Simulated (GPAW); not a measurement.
Runs of GPAW 26.7.0 on CuI (Marshite). The structure is cubic, space group F-43m (No. 216). Conventional cell: a = 6.063 Å, b = 6.063 Å, c = 6.063 Å, α = 90.00°, β = 90.00°, γ = 90.00°. Around I (site symmetry -43m) lie 4 Cu at 2.63 Å. Cu (site symmetry -43m) is surrounded by 4 I at 2.63 Å. 

| task | level | potentials or basis | cell | band path | band points | eigensolver | optimizer | fmax | gap on the mesh (eV) | pressure (GPa) | relaxed volume (Å³/atom) |
| --- | --- | --- | --- | --- | --- | --- | --- | --- | --- | --- | --- |
| band structure | PBEsol | PAW data sets generated in the run's folder for this functional, pw | as given | GXWKGLUWLK,UX | 60 | - | - | - | 1.03 | (b) | - |
| relaxation of cell and atoms | BLYP+D3(BJ) | PAW data sets generated in the run's folder for this functional, pw | relaxed | - | - | davidson | FIRE | 0.01 eV/Å | 1.27 | 0.0 | 26.95 |
| band structure | revPBE | the program's PAW data sets (release 1.2.1) made for this functional, pw | as given | GXWKGLUWLK,UX | 100 | - | - | - | 1.24 | (a) | - |
| relaxation of cell and atoms | LDA | the program's PAW data sets (release 1.2.1) made for this functional, pw | relaxed | - | - | - | BFGS | 0.05 eV/Å | 1.20 | -0.1 | 25.57 |
| relaxation of cell and atoms | BLYP+D4 | PAW data sets generated in the run's folder for this functional, pw | relaxed | - | - | davidson | BFGS | 0.02 eV/Å | 1.22 | 0.0 | 27.45 |
| relaxation of cell and atoms | RPBE | the program's PAW data sets (release 1.2.1) made for this functional, pw | relaxed | - | - | - | LBFGS | 0.05 eV/Å | 1.10 | 0.3 | 29.93 |
| relaxation of cell and atoms | RPBE+D3(BJ) | the program's PAW data sets (release 1.2.1) made for this functional, pw | relaxed | - | - | - | BFGS | 0.02 eV/Å | 1.70 | 0.0 | 24.12 |
| band structure | BLYP | PAW data sets generated in the run's folder for this functional, pw | as given | GXWKGLUWLK,UX | 60 | davidson | - | - | 1.18 | 3.9 | - |

Alike in all rows: no spin polarisation; k mesh 8 × 8 × 8; cutoff (eV) 600; smearing fermi-dirac 0.05 eV.

Estimate the missing entries.

(a) 2.4; (b) -1.9.

Caveats: with this Cu data set, volumes or pressures lay over 1.5 % or 2 GPa off other programs in two to four cells of ten; spin-orbit coupling is left out, which moves the levels of the heavy elements; the real-space grid changes only in steps as the cell moves (some runs); the volume moved by -13 % from the deposited cell, more than functionals usually miss (some runs).

A k mesh can miss the band edges, and the runs leave out spin-orbit coupling on I.

Runs at the PBE level aren't shown here.

Cost: 8 timed runs behind this (inputs of 2 atoms) took 34 s to 2.6 min of wall time each (median 45 s), on one thread of Intel Xeon Platinum 8375C (Ice Lake). Among them: PBEsol band structure, 34 s; BLYP band structure, 37 s; revPBE band structure, 40 s; LDA cell relaxation, 51 s; RPBE+D3(BJ) cell relaxation, 66 s; BLYP+D3(BJ) cell relaxation, 2.6 min. This isn't a like-for-like benchmark. The hosts were shared, so the times are rough.
